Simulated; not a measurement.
## AlGaN₂: force along direction against displacement

All results are calculated. All atoms of one element of a crystal moved along a line, all else fixed, by plane-wave density functional theory with PAW datasets, free energies less that of the undisturbed cell, pressure positive in compression; scalar-relativistic.

The cell before atoms are moved (space group P-4m2, No. 115):
```
cell vectors (Å)
   3.1409     0.0000     0.0000
   0.0000     3.1409     0.0000
   0.0000     0.0000     4.4238
atoms (fractions of the cell vectors)
Al  0.50000  0.50000  0.50000
Ga  0.00000  0.00000  0.00000
N   0.50000  0.00000  0.73830
N   0.00000  0.50000  0.26170
```

Settings of every row: functional PBE; dispersion none; spin none; wave cutoff 420 eV; k mesh 8x8x6; occupations gaussian; smearing width 0.05 eV; k shift 0x0x0; start as given; moved element Ga; direction -0.80488, 0, -0.59343 Cartesian unit vector.

Limits: reference crystal is not relaxed; the cell comes from a prototype or a list of computed structures and needn't be the stable phase.

| row | displacement (Å) | force along direction (eV/Å summed over the moved atoms) | energy change (eV a cell) | pressure (GPa) |
| --- | --- | --- | --- | --- |
| 1 | -0.2 | 2.3005 | 0.2587 | 6.851 |
| 2 | -0.15 | 1.8774 | 0.1539 | 6.153 |
| 3 | -0.1 | 1.3644 | 0.0724 | 5.588 |
| 4 | -0.05 | 0.7453 | 0.0192 | 5.207 |
| 5 | 0 | 0 | 0 | 5.066 |
| 6 | 0.05 | -0.8961 | 0.0217 | 5.23 |
| 7 | 0.1 | -1.9736 | 0.0926 | 5.771 |
| 8 | 0.15 | -3.2713 | 0.2227 | 6.772 |
| 9 | 0.175 | ? | ? | ? |
| 10 | 0.2 | -4.838 | 0.4242 | 8.324 |

Question: what force along direction should row 9 give?

Worked fit of force along direction. Take t = displacement, in Å. The shown rows have t = -0.2, -0.15, -0.1, -0.05, 0, 0.05, 0.1, 0.15, 0.2. Least squares give force along direction = 0.0081 − 17.43917 × t − 31.7619 × t² eV/Å summed over the moved atoms; a straight line predicts inner rows, each left out in turn, worse (root mean square 0.41 against 0.069 eV/Å summed over the moved atoms). The rows lie off it by 0.0750, -0.0319, -0.0700, -0.0554, -0.0081, 0.0472, 0.0798, 0.0511, -0.0878 (root mean square 0.061 eV/Å summed over the moved atoms), a smooth pattern that one more power would take up: the form is only approximate. The withheld row has t = 0.175, so the fit gives 0.0081 − 17.43917 × (0.175) − 31.7619 × (0.175)² = -4.0165 eV/Å summed over the moved atoms.

The calculation gave -4.0175 eV/Å summed over the moved atoms. The fit lies 0.0010 eV/Å summed over the moved atoms (0.014 % of the column's range) above it; its largest miss of a shown row is 0.0878 eV/Å summed over the moved atoms.

The other values of row 9: energy change 0.3137 eV a cell; pressure 7.473 GPa.
